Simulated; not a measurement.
Input file:

```yaml
crystal:
  lattice:
    - [2.8941129443, 0.0, 0.0]
    - [0.01167394, 2.8940893997, 0.0]
    - [0.0, 0.0, 29.0610424606]
  atoms:
    - { symbol: O, position: [0.5000182997, 0.5000980536, 0.2924877871] }
    - { symbol: Cu, position: [0.5001163533, 0.0001163533, 0.3362923432] }
    - { symbol: O, position: [0.5002144069, 0.5001346529, 0.3800968993] }
    - { symbol: Cu, position: [0.0002327065, 0.5002327065, 0.4239014555] }
    - { symbol: O, position: [0.500239388, 0.5003257896, 0.4676666072] }
    - { symbol: Cu, position: [0.5002993124, 0.000327786, 0.5114993207] }
    - { symbol: O, position: [0.5003599231, 0.5003324846, 0.5552733745] }
    - { symbol: Cu, position: [0.0003582808, 0.5003653907, 0.5958484782] }
    - { symbol: C, position: [0.0003582808, 0.5003653907, 0.6694865799] }
    - { symbol: O, position: [0.0003582808, 0.5003653907, 0.709058457] }
basis:
  ecutwfc: 420
kpoints:
  mp_grid: { grid: [10, 10, 1] }
hamiltonian:
  xc: pbesol
scf:
  occupations: { method: gaussian, width: 0.1 }
output:
  forces: true
  eigenvalues: true
  write_density: true
  write_potential: true
  elf: true
  volumetric_format: npy
relax:
  adjacent_minimum: "off"
  f_tol: 0.03
  max_steps: 70
  constraints: [{ sites: [0, 1, 2, 3] }]
efield:
  axis: 3
  dipole_correction: true
  ramp_width: 0.04
```

Run as
```bash
dft run input.yaml --threads 2 --pin off --max-ram 5120MiB --backend cpu --events-out ev --progress --plain --runs-dir out
```

These are results of an electronic-structure code, DFT PBEsol, scalar-relativistic, plane waves, PAW, not measurements.

From the run's log, abridged (final results; tables in files aren't shown):

```
WARN: The output density's exchange-correlation potential varies sharply where the density is thin. Do not read a vacuum level from v_tot or v_xc, or from such a field of the output density. On a cell that repeats whose density bears no net charge and no dipole along the vacuum's axis use v_es (v_loc + v_h of the components); under efield.dipole_correction with no amplitude use v_es + v_field, which holds any external_charges[].barrier, or the levels of the report's work_function block, which leave it out; under a non-zero efield.amplitude the vacuum is tilted and has no level; on a cell that repeats and bears such a dipole with no correction it is tilted too, and efield.dipole_correction wi ...
SCF converged after 4 iterations
Free energy (F): -29397.080602 eV
Harris-Foulkes:  -29397.080602 eV  (|F-HF|=7.71e-8)
Internal energy: -29397.047265 eV  (E = F + TS)
E sigma→0 (E₀):  -29397.063934 eV
Entropy (-TS):   -0.033337 eV (-3.334 meV/atom)
Fermi energy:    0.580928 eV
Dipole field:    D = 0.115354 V/Å  (p = 0.155170 e·Å, saw-weighted, corrected)
Work function:   Φ+ = 5.1213 eV   Φ− = 8.4736 eV
Levels:          The Fermi level and band energies are counted from a zero that moves with the ramp; work functions are not
--- Per-component energies (eV) ---
  E_band       = -2986.007258
  E_kinetic    = 2135.020842
  E_local      = -249313.320487  (includes V_loc(G=0)·N_el)
  E_nonlocal   = 1829.471693
  E_hartree    = 122639.696433
  E_xc         = -757.036653
  E_vxc        = -973.526996  (∫ρ·V_xc dr)
  E_paw        = -7345.263852  (= ΣΔE_a)
  E_vpaw       = -1951.587419  (= ΣTr[D̂ρ^β])
  E_aug_tail   = 0.013311  (compensation charges beyond the density's cutoff)
  E_efield     = 0.008950  (sawtooth field / dipole correction)
  E_vefield    = 8.486823  (∫n·V_field dr)
  E_ewald      = 101413.340149
  E_core_change = 1.022349  (= ΣΔE_core)
  E_smearing   = -0.033337  (= −TS)
--- Forces (eV/Å), atoms counted from 1 ---
  atom   1  O      0.00032534     0.00021525     2.29162980
  atom   2  Cu    -0.00009964     0.00012494    -2.01144473
  atom   3  O      0.00002477    -0.00021002    -0.21357286
  atom   4  Cu    -0.00024453    -0.00012425    -0.06525977
  atom   5  O      0.00001017     0.00000300    -0.00384870
  atom   6  Cu     0.00000034    -0.00000953     0.00162904
  atom   7  O     -0.00001226    -0.00000469    -0.00620643
  atom   8  Cu    -0.00000012    -0.00000658     0.00263467
  atom   9  C     -0.00000346     0.00000532    -0.00029439
  atom  10  O     -0.00000106     0.00000620     0.00478133
--- Band table (eV; the first three rows and the last of 52) ---
  k-point 0: bands = ["-112.1988", "-112.1651", "-111.9614", "-111.9330", "-69.9641", "-69.8982", "-69.8513", "-69.7000", "-69.6321", "-69.5950", "-69.5882", "-69.5267", "-69.5001", "-69.2518", "-69.2301", "-69.2173", "-24.1647", "-19.3377", "-18.7969", "-18.2623", "-16.3628", "-10.2021", "-7.6842", "-7.3020", "-5.9984", "-5.9148", "-5.9057", "-5.1628", "-5.1340", "-4.9271", "-4.3135", "-4.3103", "-3.3834", "-3.3751", "-3.3400", "-3.2796", "-2.9387", "-2.8107", "-2.7693", "-2.4763", "-2.1566", "-2.0793", "-1.9789", "-1.9190", "-1.8851", "-1.8457", "-1.8060", "-1.6660", "-1.6230", "-1.2833", "-1.1439", "-0.9674", "-0.2416", "0.4383", "1.0054", "1.1482", "1.5179", "2.3813", "3.4510", "3.9335", ...
  k-point 1: bands = ["-112.1987", "-112.1650", "-111.9613", "-111.9329", "-69.9640", "-69.8995", "-69.8511", "-69.7011", "-69.6335", "-69.5948", "-69.5881", "-69.5266", "-69.5000", "-69.2529", "-69.2300", "-69.2172", "-24.1423", "-19.2850", "-18.7468", "-18.2380", "-16.3337", "-10.1374", "-7.6395", "-7.2630", "-6.1032", "-5.9619", "-5.8882", "-5.2370", "-5.1211", "-4.9721", "-4.2979", "-4.1954", "-3.9477", "-3.3304", "-3.2954", "-3.1853", "-2.9767", "-2.8018", "-2.7316", "-2.5782", "-2.2437", "-2.1188", "-2.0088", "-1.9594", "-1.8824", "-1.8611", "-1.7976", "-1.5846", "-1.5203", "-1.3364", "-1.1570", "-0.8540", "-0.2047", "0.4813", "0.6960", "1.1375", "1.2613", "2.6867", "3.5371", "3.7533", ...
  k-point 2: bands = ["-112.1986", "-112.1648", "-111.9611", "-111.9328", "-69.9638", "-69.9031", "-69.8507", "-69.7041", "-69.6372", "-69.5944", "-69.5879", "-69.5264", "-69.4998", "-69.2559", "-69.2298", "-69.2170", "-24.0829", "-19.1444", "-18.6117", "-18.1732", "-16.2544", "-9.9603", "-7.5733", "-7.1375", "-6.4923", "-5.9408", "-5.8393", "-5.2921", "-5.1494", "-5.0893", "-4.8823", "-4.2678", "-4.0345", "-3.6764", "-3.3074", "-3.0274", "-2.9550", "-2.7672", "-2.5492", "-2.5169", "-2.2239", "-2.2173", "-2.0935", "-2.0258", "-1.9380", "-1.9209", "-1.7510", "-1.5677", "-1.4217", "-1.3767", "-1.1647", "-0.8637", "-0.1262", "0.2021", "0.6003", "0.8588", "1.1191", "2.6290", "3.4243", "4.1397",  ...
  k-point 51: bands = ["-112.1974", "-112.1637", "-111.9600", "-111.9316", "-69.9619", "-69.9114", "-69.8488", "-69.7107", "-69.6459", "-69.6019", "-69.5924", "-69.5241", "-69.5121", "-69.2625", "-69.2404", "-69.2280", "-23.7060", "-18.1872", "-17.9569", "-17.7096", "-15.7162", "-8.8805", "-7.5185", "-7.4936", "-6.6397", "-6.2277", "-6.1027", "-5.5857", "-5.3902", "-5.2563", "-5.1219", "-4.9448", "-4.7084", "-4.3715", "-3.1545", "-3.1236", "-2.7657", "-2.7118", "-2.5796", "-2.3893", "-2.3677", "-2.3046", "-2.0475", "-2.0184", "-1.8891", "-1.8867", "-1.8510", "-1.6317", "-1.4510", "-0.8114", "-0.7525", "-0.6714", "-0.6101", "-0.5692", "-0.2753", "0.4984", "1.0880", "1.4873", "2.1084", "3.0372 ...
--- Relaxed structure (7 steps of the walk, 6 accepted, 0 SCFs on fresh bases) ---
  F+E_penalty+E_count = -29397.08060245 eV   max|allowed force component| = 6.206e-3 eV/Å
  atoms:
    - { symbol: O, position: [0.50001829, 0.5000980536, 0.29248778] }
    - { symbol: Cu, position: [0.5001163533, 0.0001163533, 0.3362923432] }
    - { symbol: O, position: [0.5002144069, 0.5001346529, 0.3800968993] }
    - { symbol: Cu, position: [0.00023270, 0.5002327065, 0.42390145] }
    - { symbol: O, position: [0.50023895, 0.50032013, 0.46767605] }
    - { symbol: Cu, position: [0.50029360, 0.00031891, 0.51154942] }
    - { symbol: O, position: [0.50034223, 0.50032164, 0.55458237] }
    - { symbol: Cu, position: [0.00034198, 0.50034502, 0.59940055] }
    - { symbol: C, position: [0.00034257, 0.50037208, 0.66011545] }
    - { symbol: O, position: [0.00034368, 0.50037816, 0.69958184] }
```

The relaxation met its thresholds.

The run took 2.3 min on 2 threads of AMD EPYC 9R45 96-Core Processor (Zen 5), on a shared host, peak memory 0.96 GiB.

Spin polarisation was left out, and a magnetic state may lie lower.